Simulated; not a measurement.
Set up this calculation, as the native input.

```yaml
Task: relaxation of cell and atoms
Functional: PBE
Dispersion: D3(BJ)
Potentials_or_basis: built-in PAW
Cutoff: "420 eV (not typed: the program's choice for these potentials)"
k_mesh: 6 × 6 × 6
Occupations: fermi-dirac, width 0.05 eV
Spin: no spin polarisation
```

Crystal: ZrO2.

```
Zr O
1.0
     5.42060    0.00000    0.00000
    -1.93807    5.06841    0.00000
    -1.70992   -2.48582    4.88659
Zr O
3 6
Direct
  0.50000 0.00000 0.00000
  0.68254 0.81711 0.49966
  0.31746 0.18289 0.50034
  0.32644 0.82661 0.23045
  0.87397 0.03165 0.28554
  0.46460 0.62533 0.71211
  0.12603 0.96835 0.71446
  0.53540 0.37467 0.28789
  0.67356 0.17339 0.76955
```

The cell comes from a database or a generator and needn't be the stable form of this composition.

These files were run (other wordings do the same):

input.yaml

```yaml
crystal:
  lattice:
    - [5.4206002078, 0.0, 0.0]
    - [-1.9380668938, 5.0684057274, 0.0]
    - [-1.7099167322, -2.4858155556, 4.8865885436]
  atoms:
    - { symbol: Zr, position: [0.5, 0.0, 0.0] }
    - { symbol: Zr, position: [0.68253909, 0.81711481, 0.49966408] }
    - { symbol: Zr, position: [0.31746091, 0.18288519, 0.50033592] }
    - { symbol: O, position: [0.32644166, 0.82661231, 0.23044715] }
    - { symbol: O, position: [0.87397444, 0.03165411, 0.2855448] }
    - { symbol: O, position: [0.46459987, 0.62532707, 0.71210682] }
    - { symbol: O, position: [0.12602556, 0.96834589, 0.7144552] }
    - { symbol: O, position: [0.53540013, 0.37467293, 0.28789318] }
    - { symbol: O, position: [0.67355834, 0.17338769, 0.76955285] }
hamiltonian:
  xc: pbe
  pseudopotentials: { kind: paw }
  dispersion: d3bj
kpoints:
  mp_grid: { grid: [6, 6, 6] }
scf:
  occupations: { method: fermi_dirac, width: 0.05 }
output:
  forces: true
  stress: true
  eigenvalues: true
relax:
  f_tol: 0.01
  max_steps: 40
  cell: { stress_tol: 0.05 }
```

Potentials or basis: built-in PAW.

Run with:

```bash
$ dft run input.yaml --threads 4 --pin off --max-ram 11264MiB --backend cpu --events-out ev --progress --plain --runs-dir out
```

It gave:

The relaxed volume is 14.85 Å³/atom, the relaxed cell is a = 5.422 Å, b = 5.422 Å, c = 5.733 Å, α = 107.21°, β = 107.21°, γ = 111.30° and the space group after relaxing (to 0.05 Å) is C2/m (No. 12). The energy gained by relaxing is 0.5 meV/atom, the ionic steps are 7 and the pressure after relaxing is 0.0 GPa. The band gap on the k mesh is 4.03 eV, indirect (least direct gap 4.41 eV).

Caveat: the plane-wave basis is chosen anew once the cell has moved, so the energies of steps on either side of that aren't comparable; the pressure holds a Pulay correction of +0.5 GPa for the finite cutoff.

Wall time 63 s on 4 threads of Arm Neoverse V2, on a shared host, peak memory 0.82 GiB.
